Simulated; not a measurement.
Runs of the program on ScAs. Symmetry: Fm-3m, No. 225, cubic system. The conventional cell has a = 5.464 Å, b = 5.464 Å, c = 5.464 Å, α = 90.00°, β = 90.00°, γ = 90.00°. As (site symmetry m-3m) is surrounded by 6 Sc at 2.73 Å. Sc (site symmetry m-3m) has 6 As at 2.73 Å as nearest neighbours.

```csv
task,level,spin,cell,k mesh,cutoff (eV),smearing,points for each segment of the path,gap on the mesh (eV),pressure (GPa),relaxed volume (Å³/atom)
relaxation of cell and atoms,RPBE+D3(BJ),off,relaxed,8 × 8 × 8,420,fermi-dirac 0.05 eV,-,none,0.0,16.41
band structure,revPBE,off,as given,8 × 8 × 8,420,fermi-dirac 0.05 eV,14,none,2.8,-
band structure,r2SCAN,off,as given,8 × 8 × 8,500,fermi-dirac 0.05 eV,14,none,0.5,-
relaxation of cell and atoms,PBEsol+D3(BJ),off,relaxed,8 × 8 × 8,420,fermi-dirac 0.05 eV,-,-,0.0,(a)
band structure,BLYP,off,as given,8 × 8 × 8,420,fermi-dirac 0.05 eV,14,none,4.8,-
single point,PBE,off,as given,8 × 8 × 8,420,gaussian 0.017 eV,-,none,1.0,-
band structure,RPBE,off,as given,8 × 8 × 8,420,fermi-dirac 0.05 eV,14,none,3.4,-
relaxation of cell and atoms,PBE+D4,off,relaxed,8 × 8 × 8,420,fermi-dirac 0.05 eV,-,-,0.0,(b)
relaxation of cell and atoms,revPBE+D3(BJ),off,relaxed,8 × 8 × 8,420,fermi-dirac 0.05 eV,-,none,0.0,19.44
single point,PBE,off,as given,8 × 8 × 8,420,gaussian 0.014 eV,-,none,1.0,-
single point,PBE,off,as given,8 × 8 × 8,420,gaussian 0.012 eV,-,none,1.0,-
band structure,r2SCAN,"SOC, no magnetisation",as given,6 × 6 × 6,500,fermi-dirac 0.05 eV,14,none,0.6,-
```

Alike in all rows: potentials or basis built-in PAW.

Problem. Estimate the missing entries.

Solution. (a) 19.03; (b) 19.95.

Caveats: the PAW data sets come from PBE, with cores solved anew for the run's functional, which leaves a small shift of forces and pressure (some runs); the plane-wave basis is chosen anew once the cell has moved, so the energies of steps on either side of that aren't comparable (some runs); pairwise dispersion overbinds metals, which lowers pressure and volume (some runs); the volume moved by over 15 % (some runs); the volume moved by -20 % from the deposited cell, more than functionals usually miss (some runs).

A k mesh can miss the band edges, and rows without SOC leave out spin-orbit coupling on As.

A gap of «none» marks a metal or a gap under the smearing width.

Cost: 12 timed runs behind this (inputs of 2 atoms) needed 0.35 to 32 s of wall time each (median 1.2 s), on 2 threads of AMD EPYC 9R45 (Zen 5) or Arm Neoverse V1. For example: PBE single point (3 runs), 0.35 to 0.97 s each; revPBE band structure, 0.76 s; PBE+D4 cell relaxation, 1.5 s; PBEsol+D3(BJ) cell relaxation, 1.6 s; revPBE+D3(BJ) cell relaxation, 1.8 s; r2SCAN band structure with spin-orbit coupling, 32 s. Launch command: `dft run input.yaml --threads 2 --pin off --max-ram 5632MiB --backend cpu --events-out ev --progress --plain --runs-dir out`. This isn't a like-for-like benchmark. The hosts were shared with other jobs. The program was a development build.
